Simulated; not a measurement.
I: the effect of functional

Crystal: I.

```xyz
4
Lattice="3.6106 -2.3789 0.0000 3.6106 2.3789 0.0000 0.0000 0.0000 9.7277" Properties=species:S:1:pos:R:3 pbc="T T T"
I     3.6106   -0.7104    3.7393
I     3.6106    1.6686    1.1245
I     3.6106    0.7104    5.9884
I     3.6106   -1.6686    8.6032
```

The cell isn't the ideal one: volume scaled by 0.98.

Alike in all runs:

- Program: an electronic-structure code
- Task: single point
- Potentials or basis: all-electron LAPW, scalar-relativistic
- Basis error allowed: 0.002 eV/atom
- k mesh: 7 × 7 × 3
- Occupations: fermi-dirac, width 0.05 eV
- Spin: no spin polarisation

| functional | cutoff | gap on the mesh (eV) | pressure (GPa) | largest force (eV/Å) |
| --- | --- | --- | --- | --- |
| LDA | 258 eV (chosen from the basis error) | ? | ? | ? |
| PBEsol | 258 eV (chosen from the basis error) | 1.34 | 0.6 | 0.94 |
| r2SCAN | 257 eV (chosen from the basis error) | 1.65 | 1.9 | 0.82 |

Problem. What does the run with functional LDA give?

Solution. gap on the mesh 1.29 eV; pressure -0.4 GPa; largest force 0.90 eV/Å.

Caveats: spin-orbit coupling is left out, which moves the levels of the heavy elements; an odd mesh through Γ misses points on the zone boundary, where band edges often lie.

Runs at the PBE level aren't shown here.

Wall times with 4 atoms in the input: LDA single point, 24 s on 2 threads of Arm Neoverse V2; r2SCAN single point, 28 s on 2 threads of Arm Neoverse V2; PBEsol single point, 34 s on 2 threads of Arm Neoverse V1. This isn't a like-for-like benchmark. The hosts were shared, and the program was a development build.
